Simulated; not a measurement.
Input and command of a plane-wave DFT calculation:

```yaml
crystal:
  lattice:
    - [3.7611337128, 0.0, 0.0]
    - [0.0, 3.7611337128, 0.0]
    - [0.0, 0.0, 8.1093826901]
  atoms:
    - { symbol: Nb, position: [0.0, 0.0, 0.0] }
    - { symbol: Nb, position: [0.5, 0.5, 0.5] }
    - { symbol: Pd, position: [0.0, 0.5, 0.25] }
    - { symbol: Pd, position: [0.5, 0.0, 0.25] }
    - { symbol: Pd, position: [0.5, 0.5, 0.0] }
    - { symbol: Pd, position: [0.5, 0.0, 0.75] }
    - { symbol: Pd, position: [0.0, 0.5, 0.75] }
    - { symbol: Pd, position: [0.0, 0.0, 0.5] }
basis:
  ecutwfc: 420
kpoints:
  mp_grid: { grid: [10, 10, 6] }
hamiltonian:
  xc: pbesol
scf:
  occupations: { method: gaussian, width: 0.1 }
output:
  forces: true
  stress: true
  eigenvalues: true
relax:
  adjacent_minimum: "off"
  f_tol: 0.008
  max_steps: 40
  cell: { stress_tol: 0.015, fix: [a, b, gamma] }
```

```bash
dft run input.yaml --threads 1 --pin off --max-ram 2560MiB --backend cpu --events-out ev --progress --plain --runs-dir out
```

Processor: Arm Neoverse V1, 1 thread, on a host shared with other jobs.

Task: How long does it run, and how much memory does it take?

Result: About 4.1 min on 1 thread of Arm Neoverse V1, on a shared host, peak memory 0.78 GiB. It solves 81 bands at 84 k points (the mesh reduced by symmetry) with about 2291 plane waves (on the last cell), in 33 SCF iterations over 5 ionic steps.
